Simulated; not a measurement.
**AlGaN2: a test of stability by relaxation**

Aim: for AlGaN2, disturb the structure and relax it again and break the symmetry and see whether a relaxation comes back.

Computed with an electronic-structure code (DFT LDA, scalar-relativistic, plane waves, PAW, unless a step's input says otherwise).

1 further run of the same task is left out (set aside as unsound or not needed).

**1. The starting structure**

Symmetry: P-4m2, No. 115, tetragonal system. The conventional cell has a = 3.115 Å, b = 3.115 Å, c = 4.384 Å, α = 90.00°, β = 90.00°, γ = 90.00°. Al (site symmetry -4m2) has 4 N at 1.88 Å in its first shell of neighbours. Around Ga (site symmetry -4m2) lie 4 N at 1.93 Å. N (site symmetry 2mm) has 2 Al at 1.88 Å and 2 Ga at 1.93 Å in its first shell of neighbours.

Structure file:

```xyz
4
Lattice="3.1153 0.0000 0.0000 0.0000 3.1153 0.0000 0.0000 0.0000 4.3843" Properties=species:S:1:pos:R:3 pbc="T T T"
Al    1.5576    1.5576    2.1922
Ga    0.0000    0.0000    0.0000
N     1.5576    0.0000    3.2446
N     0.0000    1.5576    1.1397
```

It goes back to an entry of the Materials Project, which need not be the stable form.

This cell was relaxed beforehand with the same method: volume 10.64 Å³/atom, gap on the mesh 3.05 eV.

**2. The reference cell**

Reference values: F = -4971.8918 eV; pressure -0.01 GPa; largest force 0.001 eV/Å; gap on the mesh 3.05 eV. It was computed beforehand with the settings of the runs below.

**3. The disturbance**

Atom 4 moved 0.30 Å. Displacements in the unstrained cell, with the mean shift removed:

```tsv
atom	ux (Å)	uy (Å)	uz (Å)
Al1	0.042	-0.020	-0.059
Ga2	0.042	-0.020	-0.059
N3	0.042	-0.020	-0.059
N4	-0.126	0.061	0.176
```

**4. Single point of the disturbed structure**

input.yaml reads:

```yaml
crystal:
  lattice:
    - [3.1152864692, 0.0, 0.0]
    - [0.0, 3.1152864692, 0.0]
    - [0.0, 0.0, 4.3843301796]
  atoms:
    - { symbol: Al, position: [0.5134623709, 0.493478838, 0.4865964441] }
    - { symbol: Ga, position: [0.0134623709, -0.006521162, -0.0134035559] }
    - { symbol: "N", position: [0.5134623709, -0.006521162, 0.7266477688] }
    - { symbol: "N", position: [-0.0403871126, 0.5195634861, 0.300159343] }
basis:
  ecutwfc: 420
kpoints:
  mp_grid: { grid: [8, 8, 6] }
hamiltonian:
  xc: lda
scf:
  occupations: { method: gaussian, width: 0.05 }
output:
  forces: true
  stress: true
  eigenvalues: true
```

Launch:

```bash
dft run input.yaml --threads 2 --pin off --max-ram 5120MiB --backend cpu --events-out ev --progress --plain --runs-dir out
```

Log, shortened:

```text
Warning: RAYON_NUM_THREADS=2 ignored (pool sized by the plan → 2); use --threads N
[...]
Pseudopotentials: kind: paw
Pseudopotential: Al, paw, valence charge 3, recommended cutoff 420 eV (normal), Al.paw
Pseudopotential: Ga, paw, valence charge 13, recommended cutoff 420 eV (normal), Ga.paw
Pseudopotential: N, paw, valence charge 5, recommended cutoff 420 eV (normal), N.paw
Functional definition: SPW92
[...]
Crystal: 4 atoms, lattice volume = 42.550 Å³
Basis set: ecut = 420 eV, 847 PW (Γ)
Bands: 17, of which v1, the nominal top of the filled ones, is band 13 counted from 1 (12 counted from 0)
Symmetry: 1 space group operations
Space group: P1 (ITA 1), of the structure as read, at distance tolerance 3.5e-5 Å
k-points: 196 of 384 (time reversal used)
[...]
SCF iter   1: F=—  HF=-4970.846951 eV  |F-HF|=—  |Δ(HF+E_count)|=         —  Δρ=1.19e-2  dr2=6.05e-2  ethr=1.77e-3  ⟨swp⟩=5.4  Hψ=16954  notcnv=0
[...]
SCF iter   6: F=-4970.829178 eV  HF=-4970.829178 eV  |F-HF|=1.53e-8  |Δ(HF+E_count)|=   1.89e-8  Δρ=6.23e-6  dr2=2.12e-8  ethr=3.85e-10  ⟨swp⟩=5.0  Hψ=15808  notcnv=0
[...]
SCF converged after 6 iterations
Free energy (F): -4970.829178 eV
[...]
E sigma→0 (E₀):  -4970.829178 eV
Fermi energy:    9.885462 eV
[...]
--- Forces (eV/Å), atoms counted from 1 ---
  atom   1  Al    -5.50430870    -0.11177686     3.23996279
  atom   2  Ga    -0.44122285     0.18906651     1.08719268
  atom   3  N     -0.41639323     0.20220085     1.35563797
  atom   4  N      6.36194564    -0.27947895    -5.68280784
[...]
--- Stress (GPa, compression-positive) ---
       22.561942       1.709472     -14.751592
        1.709472      -2.401331      -0.528100
      -14.751587      -0.528100       2.450245
  P = ⅓ Tr σ = 7.5370 GPa (75.370 kbar)
--- Band table (eV; the first three rows and the last of 196) ---
  k-point 0: bands = ["-7.1749", "-5.7023", "-4.9876", "-4.9339", "-4.9281", "-4.8247", "-3.4381", "2.5894", "5.7749", "6.0731", "7.6158", "8.0642", "8.6311", "11.1398", "12.4975", "16.0178", "18.9959"]
[...]
```

It took 2.1 s on 2 threads of AMD EPYC 9R45 (Zen 5), shared host; peak memory 0.5 GiB.

**5. Relaxing from there**

Changes to input.yaml since step 4:

```diff
@@ -22 +22,5 @@
   eigenvalues: true
+relax:
+  adjacent_minimum: "off"
+  f_tol: 0.01
+  max_steps: 80
```

Launch:

```bash
dft run input.yaml --threads 2 --pin off --max-ram 5120MiB --backend cpu --events-out ev --progress --plain --runs-dir out
```

Log, shortened:

```text
Warning: output.stress: scf.convergence.dr2_threshold = 1e-7 eV (the SCF's general default) is looser than the 4e-10 eV advised for a printed stress (1e-10 eV for each atom of the cell: 4). What an SCF threshold leaves in a stress goes as its square root, and in the free energy as the [...]
Warning: RAYON_NUM_THREADS=2 ignored (pool sized by the plan → 2); use --threads N
[...]
[... 5 set-up lines as earlier in the session ...]
[...]
Crystal: 4 atoms, lattice volume = 42.550 Å³
Basis set: ecut = 420 eV, 847 PW (Γ)
Bands: 17, of which v1, the nominal top of the filled ones, is band 13 counted from 1 (12 counted from 0)
[... 2 set-up lines as earlier in the session ...]
k-points: 196 of 384 (time reversal used)
[...]
  atom   2  Ga    -0.00002047    -0.00001651    -0.00000847
  atom   3  N     -0.00000190     0.00003258     0.00005518
  atom   4  N     -0.00001888    -0.00000261    -0.00007424
[...]
--- Stress (GPa, compression-positive) ---
       -0.004917      -0.000000       0.000034
       -0.000000      -0.005004       0.000085
        0.000034       0.000085      -0.009746
  P = ⅓ Tr σ = -0.0066 GPa (-0.066 kbar)
--- Band table (eV; the first three rows and the last of 196) ---
  k-point 0: bands = ["-7.1328", "-5.7262", "-4.7081", "-4.7081", "-4.6619", "-4.4861", "-3.1759", "2.7518", "6.0135", "6.0135", "8.1941", "8.4176", "8.4176", "11.4724", "11.9227", "15.9999", "19.7156"]
[...]
--- Relaxed structure (5 steps of the walk, 5 accepted, 0 SCFs on fresh bases) ---
  F+E_penalty+E_count = -4971.89180029 eV   max|allowed force component| = 7.416e-5 eV/Å
  atoms:
    - { symbol: Al, position: [0.49999919630490247, 0.4999998444055194, 0.49999980019953966] }
    - { symbol: Ga, position: [6.326437432680808e-7, 5.042293030024479e-7, 4.565393739644098e-8] }
    - { symbol: N, position: [0.5000003270158447, -6.245878944550814e-7, 0.7400454171299081] }
    - { symbol: N, position: [-1.5586449041483206e-7, 0.5000002760530721, 0.2599547370166151] }
```

It took 11 s on 2 threads of AMD EPYC 9R45 (Zen 5), shared host; peak memory 0.53 GiB.

Step by step:

```csv
step,E - E(step 1) (eV/cell),largest force component (eV/Å)
1,0.0000,6.3619
2,-0.6656,3.3664
3,-1.0622,0.0918
4,-1.0626,0.0110
5,-1.0626,0.0001
```

Step 1 is the start.

**6. Breaking the symmetry**

All N atoms moved 0.1 Å in one direction. Displacements in the unstrained cell, with the mean shift removed:

```tsv
atom	ux (Å)	uy (Å)	uz (Å)
Al1	-0.013	0.040	0.026
Ga2	-0.013	0.040	0.026
N3	0.013	-0.040	-0.026
N4	0.013	-0.040	-0.026
```

**7. The disturbed cell, one point**

input.yaml reads:

```yaml
crystal:
  lattice:
    - [3.1152864692, 0.0, 0.0]
    - [0.0, 3.1152864692, 0.0]
    - [0.0, 0.0, 4.3843301796]
  atoms:
    - { symbol: Al, position: [0.4958159487, 0.5129918532, 0.506000022] }
    - { symbol: Ga, position: [-0.0041840513, 0.0129918532, 0.006000022] }
    - { symbol: "N", position: [0.5041840513, -0.0129918532, 0.7340513027] }
    - { symbol: "N", position: [0.0041840513, 0.4870081468, 0.2539486533] }
basis:
  ecutwfc: 420
kpoints:
  mp_grid: { grid: [8, 8, 6] }
hamiltonian:
  xc: lda
scf:
  occupations: { method: gaussian, width: 0.05 }
output:
  forces: true
  stress: true
  eigenvalues: true
```

Launch:

```bash
dft run input.yaml --threads 2 --pin off --max-ram 5120MiB --backend cpu --events-out ev --progress --plain --runs-dir out
```

Log, shortened:

```text
Warning: RAYON_NUM_THREADS=2 ignored (pool sized by the plan → 2); use --threads N
[...]
[... 5 set-up lines as earlier in the session ...]
[...]
Crystal: 4 atoms, lattice volume = 42.550 Å³
Basis set: ecut = 420 eV, 847 PW (Γ)
Bands: 17, of which v1, the nominal top of the filled ones, is band 13 counted from 1 (12 counted from 0)
[... 2 set-up lines as earlier in the session ...]
k-points: 196 of 384 (time reversal used)
[...]
SCF iter   1: F=—  HF=-4971.746624 eV  |F-HF|=—  |Δ(HF+E_count)|=         —  Δρ=1.13e-2  dr2=5.35e-2  ethr=1.77e-3  ⟨swp⟩=5.3  Hψ=16557  notcnv=0
[...]
SCF iter   6: F=-4971.730411 eV  HF=-4971.730411 eV  |F-HF|=9.11e-9  |Δ(HF+E_count)|=   3.18e-8  Δρ=4.37e-6  dr2=1.16e-8  ethr=3.85e-10  ⟨swp⟩=5.0  Hψ=15654  notcnv=0
[...]
SCF converged after 6 iterations
Free energy (F): -4971.730411 eV
[...]
E sigma→0 (E₀):  -4971.730411 eV
Fermi energy:    10.004038 eV
[...]
--- Forces (eV/Å), atoms counted from 1 ---
  atom   1  Al     0.31845294    -1.57562818    -0.95973444
  atom   2  Ga     0.24370099    -1.29225509    -0.90785044
  atom   3  N     -0.26020299     1.51365540     0.94023272
  atom   4  N     -0.30194812     1.35422184     0.92736947
[...]
--- Stress (GPa, compression-positive) ---
       -3.380087       0.384226       1.442454
        0.384226       6.035142       7.118529
        1.442454       7.118529       1.462377
  P = ⅓ Tr σ = 1.3725 GPa (13.725 kbar)
--- Band table (eV; the first three rows and the last of 196) ---
  k-point 0: bands = ["-7.1617", "-5.7468", "-4.7465", "-4.7064", "-4.6840", "-4.5083", "-3.1838", "2.7420", "5.9555", "6.0966", "8.0264", "8.4336", "8.5448", "11.4632", "11.9007", "15.9572", "19.6550"]
[...]
```

It took 2.2 s on 2 threads of AMD EPYC 9R45 (Zen 5), shared host; peak memory 0.5 GiB.

**8. Relaxing from there**

Changes to input.yaml since step 7:

```diff
@@ -22 +22,5 @@
   eigenvalues: true
+relax:
+  adjacent_minimum: "off"
+  f_tol: 0.01
+  max_steps: 80
```

Launch:

```bash
dft run input.yaml --threads 2 --pin off --max-ram 5120MiB --backend cpu --events-out ev --progress --plain --runs-dir out
```

Log, shortened:

```text
Warning: output.stress: scf.convergence.dr2_threshold = 1e-7 eV (the SCF's general default) is looser than the 4e-10 eV advised for a printed stress (1e-10 eV for each atom of the cell: 4). What an SCF threshold leaves in a stress goes as its square root, and in the free energy as the [...]
Warning: RAYON_NUM_THREADS=2 ignored (pool sized by the plan → 2); use --threads N
[...]
[... 5 set-up lines as earlier in the session ...]
[...]
Crystal: 4 atoms, lattice volume = 42.550 Å³
Basis set: ecut = 420 eV, 847 PW (Γ)
Bands: 17, of which v1, the nominal top of the filled ones, is band 13 counted from 1 (12 counted from 0)
[... 2 set-up lines as earlier in the session ...]
k-points: 196 of 384 (time reversal used)
[...]
  atom   2  Ga    -0.00009950    -0.00003833    -0.00007652
  atom   3  N      0.00007516     0.00003566    -0.00384382
  atom   4  N     -0.00000940     0.00003781     0.00391990
[...]
--- Stress (GPa, compression-positive) ---
       -0.005804      -0.000000      -0.000195
       -0.000000      -0.005396       0.000188
       -0.000195       0.000188      -0.007374
  P = ⅓ Tr σ = -0.0062 GPa (-0.062 kbar)
--- Band table (eV; the first three rows and the last of 196) ---
  k-point 0: bands = ["-7.1328", "-5.7263", "-4.7079", "-4.7079", "-4.6616", "-4.4857", "-3.1755", "2.7521", "6.0135", "6.0135", "8.1947", "8.4177", "8.4177", "11.4727", "11.9221", "15.9999", "19.7161"]
[...]
--- Relaxed structure (5 steps of the walk, 5 accepted, 0 SCFs on fresh bases) ---
  F+E_penalty+E_count = -4971.89179970 eV   max|allowed force component| = 3.918e-3 eV/Å
  atoms:
    - { symbol: Al, position: [0.4999990369296116, 0.5000002239303483, 0.49999999392589606] }
    - { symbol: Ga, position: [1.8707340573246041e-6, 6.330204183273127e-7, 6.439146278640982e-7] }
    - { symbol: N, position: [0.49999952899475664, -4.787408234006829e-7, 0.7400802772154431] }
    - { symbol: N, position: [-4.3665842561714264e-7, 0.49999962179005675, 0.2599190849440329] }
```

Run time: 11 s. Hardware: 2 threads of AMD EPYC 9R45 (Zen 5), shared host; peak memory 0.53 GiB.

Relaxation path:

```
step  energy from step 1 (eV/cell)  largest force component (eV/Å)
   1                        0.0000                          1.5756
   2                       -0.0827                          1.0528
   3                       -0.1614                          0.0172
   4                       -0.1614                          0.0173
   5                       -0.1614                          0.0039
```

Step 1 is the start.

**9. Outcome**

```
                                                                           quantity                                      value
                  cost of the disturbance (test of stability by relaxation, step 3)                             265.7 meV/atom
end of the relaxation, from the reference (test of stability by relaxation, step 3)                              -0.0 meV/atom
                        final space group (test of stability by relaxation, step 3)  P-4m2 (tolerance 0.05 Å; reference P-4m2)
                  cost of the disturbance (test of stability by relaxation, step 6)                              40.3 meV/atom
end of the relaxation, from the reference (test of stability by relaxation, step 6)                              +0.0 meV/atom
                        final space group (test of stability by relaxation, step 6)  P-4m2 (tolerance 0.05 Å; reference P-4m2)
```

What this shows: Test of stability by relaxation, step 3: the relaxation returns to the undisturbed structure, within 1.5 meV/atom: a sign of a true local minimum against this disturbance. Test of stability by relaxation, step 6: the relaxation returns to the undisturbed structure, within 1.5 meV/atom: a sign of a true local minimum against this disturbance.
